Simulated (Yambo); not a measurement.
CdS (Greenockite), 4 atoms in the cell. The structure is hexagonal, space group P6_3mc (No. 186). The conventional cell has a = 4.150 Å, b = 4.150 Å, c = 6.737 Å, α = 90.00°, β = 90.00°, γ = 120.00°. Cd (site symmetry 3m) is surrounded by 4 S at 2.53 to 2.54 Å. S (site symmetry 3m) has 4 Cd at 2.53 to 2.54 Å as nearest neighbours. 

- Program: Yambo 5.3.0
- Task: optical spectrum
- Functional: PBEsol
- Potentials or basis: PseudoDojo 0.4.1 SR PBEsol standard
- Cutoff: 1388 eV
- Density cutoff: 5551 eV
- k mesh: 3 × 3 × 2
- Occupations: fixed
- Spin: no spin polarisation
- k mesh of the self-consistent run: 6 × 6 × 4
- Direction of the field or of q to 0: x + y
- Broadening: 0.2 eV
- Kernel: Hartree (RPA with local fields)
- Top of the energy range: 10 eV
- Energy points: 300
- Correction of the levels: scissor
- Scissor shift: 1.08 eV
- Bands in the response: 66
- Cutoff of the response matrix: 3 Ry

Potentials or basis: PseudoDojo 0.4.1 SR PBEsol standard.

Run with:

```sh
$ OMP_NUM_THREADS=1 pw.x -in scf.in > scf.out
$ OMP_NUM_THREADS=1 pw.x -in nscf.in > nscf.out
$ cd tmp/pwscf.save; p2y; mv SAVE ../..; cd ../..
$ OMP_NUM_THREADS=1 yambo
$ OMP_NUM_THREADS=1 yambo -F optics6.in -J optics6 -C optics6_out
```

Hardware: 1 thread of Intel(R) Xeon(R) Platinum 8375C CPU @ 2.90GHz (Ice Lake), with other jobs on the host.

**Question.** Estimate the wall time of this run.

**Answer.** Wall time 3.9 min on 1 thread of Intel(R) Xeon(R) Platinum 8375C CPU @ 2.90GHz (Ice Lake), on a shared host.
